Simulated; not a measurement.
# TaW under changes of volume

One of the cells (16.837 Å³/atom); the others are scaled copies at fixed shape and fractional positions:

```
CELL_PARAMETERS angstrom
1.61413 -2.30703 0.00000
1.61413 2.30703 0.00000
0.00000 0.00000 4.52140
ATOMIC_POSITIONS crystal
W 0.50000 0.50000 0.50000
Ta 0.00000 0.00000 0.00000
```

The cell comes from a database or a generator and needn't be the stable form of this composition.

```yaml
Program: an electronic-structure code
Functional: HSE06
Potentials_or_basis: built-in PAW
Cutoff: "420 eV (not typed: the program's choice for these potentials)"
k_mesh: 6 × 6 × 4
Occupations: fermi-dirac, width 0.05 eV
Spin: no spin polarisation
```

| volume (Å³/atom) | energy over the lowest point (meV/atom) | pressure (GPa) |
| --- | --- | --- |
| 15.827 | 44.85 | 16.7 |
| 16.163 | 17.42 | 10.1 |
| 16.500 | 3.15 | 4.3 |
| 16.837 | 0.00 | -0.9 |
| 17.174 | 6.85 | -5.7 |
| 17.510 | ? | ? |
| 17.847 | 49.36 | -14.3 |

Q: What does the run at 17.510 Å³/atom give?

A: Energy over the lowest point 23.49 meV/atom; pressure -10.2 GPa.

Worked out: A Birch-Murnaghan fit of order 3 (a polynomial in V^(-2/3)) to the other rows has its minimum at 16.77 Å³/atom with B0 = V·E''(V) = 252 GPa and B' = 3.5 at fixed shape and positions, which overstates the stiffness. It gives 23.80 meV/atom at 17.510 Å³/atom, against the run's 23.49, and -dE/dV = -10.1 GPa, against -10.2.

Energies are extrapolated to zero smearing.

Caveats: all runs use coarse meshes; the PAW data sets come from PBE, with cores solved anew for the run's functional, which leaves a small shift of forces and pressure; the thresholds are loose for stress.

Run times: 7 timed runs behind this (HSE06 single point; inputs of 2 atoms) took 16 to 24 s of wall time each (median 21 s), on one NVIDIA H100 GPU, with 2 threads of AMD EPYC 7R13 (Zen 3). The hosts were shared with other jobs. The program was a development build.
